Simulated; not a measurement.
# RbBi under changes of volume

One of the cells (42.355 Å³/atom); the others are scaled copies at fixed shape and fractional positions:

```
CELL_PARAMETERS angstrom
4.68527 0.00000 0.00000
0.00000 4.68527 0.00000
0.00000 0.00000 3.85888
ATOMIC_POSITIONS crystal
Bi 0.99986 0.00072 0.99919
Rb 0.50709 0.49442 0.49376
```

The cell comes from a database or a generator and needn't be the stable form of this composition.

| Property | Result |
| --- | --- |
| Program | unnamed code |
| Functional | RPBE |
| Potentials or basis | all-electron LAPW, scalar-relativistic |
| Cutoff | 115 eV (chosen from the basis error) |
| Basis error allowed | 0.001 eV/atom |
| k mesh | 6 × 6 × 7 |
| Occupations | methfessel-paxton, width 0.1 eV |
| Spin | no spin polarisation |

```tsv
volume (Å³/atom)	energy over the lowest point (meV/atom)	pressure (GPa)	largest force (eV/Å)
39.813	26.40	1.9	0.095
40.660	17.26	1.5	0.090
41.507	?	?	?
42.355	5.24	0.8	0.081
43.202	1.96	0.5	0.076
44.049	0.26	0.2	0.072
44.896	0.00	-0.1	0.068
```

What does the run at 41.507 Å³/atom give?

Energy over the lowest point 10.27 meV/atom; pressure 1.1 GPa; largest force 0.085 eV/Å.

Worked out: A Birch-Murnaghan fit of order 3 (a polynomial in V^(-2/3)) to the other rows has its minimum at 44.63 Å³/atom with B0 = V·E''(V) = 13.3 GPa and B' = 4.3 at fixed shape and positions, which overstates the stiffness. It gives 10.28 meV/atom at 41.507 Å³/atom, against the run's 10.27, and -dE/dV = 1.1 GPa, against 1.1.

Energies are extrapolated to zero smearing.

Cost: 7 timed runs behind this (RPBE single point; inputs of 2 atoms) took 47 to 55 s of wall time each (median 48 s), on one thread of Intel Xeon at 2.7 GHz. Launch command: `dft run input.yaml --threads 1 --pin off --max-ram 3072MiB --backend cpu --events-out ev --progress --plain --runs-dir out`. The hosts were shared, so the times are rough. The program was a development build.
